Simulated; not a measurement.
**BaSnF4: further runs on the relaxed cell**

An exercise on one series of results from a longer session: the logs are not shown, and one member is left open.

Computed with an electronic-structure code (DFT PBE, scalar-relativistic, plane waves, PAW, unless a step's input says otherwise).

### The structure to begin with

It takes space group P4/nmm (No. 129, tetragonal). The conventional cell has a = 4.434 Å, b = 4.434 Å, c = 11.652 Å, α = 90.00°, β = 90.00°, γ = 90.00°. Ba (site symmetry 4mm) has 8 F at 2.66 to 3.02 Å as nearest neighbours. Sn (site symmetry 4mm) is surrounded by 5 F at 2.09 to 2.30 Å. F (site symmetry 2mm) is surrounded by 2 Sn at 2.30 Å and 2 Ba at 3.02 Å. Around F (site symmetry -4m2) lie 4 Ba at 2.66 Å. Around F (site symmetry 4mm) lie 1 Sn at 2.09 Å.

As a file:

```cif
data_structure
_symmetry_space_group_name_H-M 'P 1'
_symmetry_Int_Tables_number 1
_cell_length_a 4.4341
_cell_length_b 4.4341
_cell_length_c 11.6523
_cell_angle_alpha 90.000
_cell_angle_beta 90.000
_cell_angle_gamma 90.000
_cell_volume 229.09
loop_
_atom_site_label
_atom_site_type_symbol
_atom_site_fract_x
_atom_site_fract_y
_atom_site_fract_z
_atom_site_occupancy
Ba1 Ba 0.00000 0.50000 0.62579 1
Ba2 Ba 0.50000 0.00000 0.37421 1
Sn1 Sn 0.00000 0.50000 0.14484 1
Sn2 Sn 0.50000 0.00000 0.85516 1
F1 F 0.00000 0.00000 0.80135 1
F2 F 0.50000 0.50000 0.80135 1
F3 F 0.50000 0.50000 0.19865 1
F4 F 0.00000 0.00000 0.19865 1
F5 F 0.00000 0.00000 0.50000 1
F6 F 0.50000 0.50000 0.50000 1
F7 F 0.00000 0.50000 0.32461 1
F8 F 0.50000 0.00000 0.67539 1
```

It goes back to an entry of the Materials Project, which need not be the stable form.

This cell was relaxed beforehand with the same method: volume 19.09 Å³/atom, gap on the mesh 3.87 eV.

Set-up of the first run:

File input.yaml:

```yaml
crystal:
  lattice:
    - [4.434064319, 0.0, 0.0]
    - [0.0, 4.434064319, 0.0]
    - [0.0, 0.0, 11.6522536617]
  atoms:
    - { symbol: Ba, position: [0.0, 0.5, 0.6257937786] }
    - { symbol: Ba, position: [0.5, 0.0, 0.3742062214] }
    - { symbol: Sn, position: [0.0, 0.5, 0.1448359742] }
    - { symbol: Sn, position: [0.5, 0.0, 0.8551640258] }
    - { symbol: F, position: [0.0, 0.0, 0.80134661] }
    - { symbol: F, position: [0.5, 0.5, 0.80134661] }
    - { symbol: F, position: [0.5, 0.5, 0.19865339] }
    - { symbol: F, position: [0.0, 0.0, 0.19865339] }
    - { symbol: F, position: [0.0, 0.0, 0.5] }
    - { symbol: F, position: [0.5, 0.5, 0.5] }
    - { symbol: F, position: [0.0, 0.5, 0.3246128475] }
    - { symbol: F, position: [0.5, 0.0, 0.6753871525] }
basis:
  ecutwfc: 420
kpoints:
  mp_grid: { grid: [6, 6, 2] }
hamiltonian:
  xc: pbesol
scf:
  occupations: { method: gaussian, width: 0.02 }
output:
  forces: true
  stress: true
  eigenvalues: true
relax:
  adjacent_minimum: "off"
  f_tol: 0.005
  max_steps: 50
  cell: { stress_tol: 0.05 }
```

The run is started by

```
dft run input.yaml --threads 4 --pin off --max-ram 10240MiB --backend cpu --events-out ev --progress --plain --runs-dir out
```

Steps of the session up to this table: Relaxing with PBEsol; Relaxing with PBE+D3(BJ); The cell under LDA.

One of the session's tables, all rows but one given; the rest of the session is left out.

It belongs to the step «Relaxed cells side by side». 

```
functional  a (Å)  b (Å)   c (Å)  volume (Å³/atom)  gap on the mesh (eV)
       PBE  4.434  4.434  11.652             19.09                  3.87
    PBEsol  4.331  4.331  10.949             17.12                  3.50
PBE+D3(BJ)      ?      ?       ?                 ?                     ?
       LDA  4.252  4.252  10.586             15.95                  3.35
```

**Question.** Estimate the row for PBE+D3(BJ).

As computed: a (Å): 4.401; b (Å): 4.401; c (Å): 10.891; volume (Å³/atom): 17.58; gap on the mesh (eV): 3.57. In the column «a (Å)» it lies between PBEsol (4.331) and PBE (4.434).

Wall times with 12 atoms in the input, where recorded: PBE cell relaxation, 14 s; PBE+D3(BJ) cell relaxation, 1.9 min; PBEsol cell relaxation, 1.9 min; LDA cell relaxation, 2 min. They ran on 4 threads of Arm Neoverse V1. The times give a sense of scale, and aren't a controlled comparison. The hosts were shared, and the program was a development build.
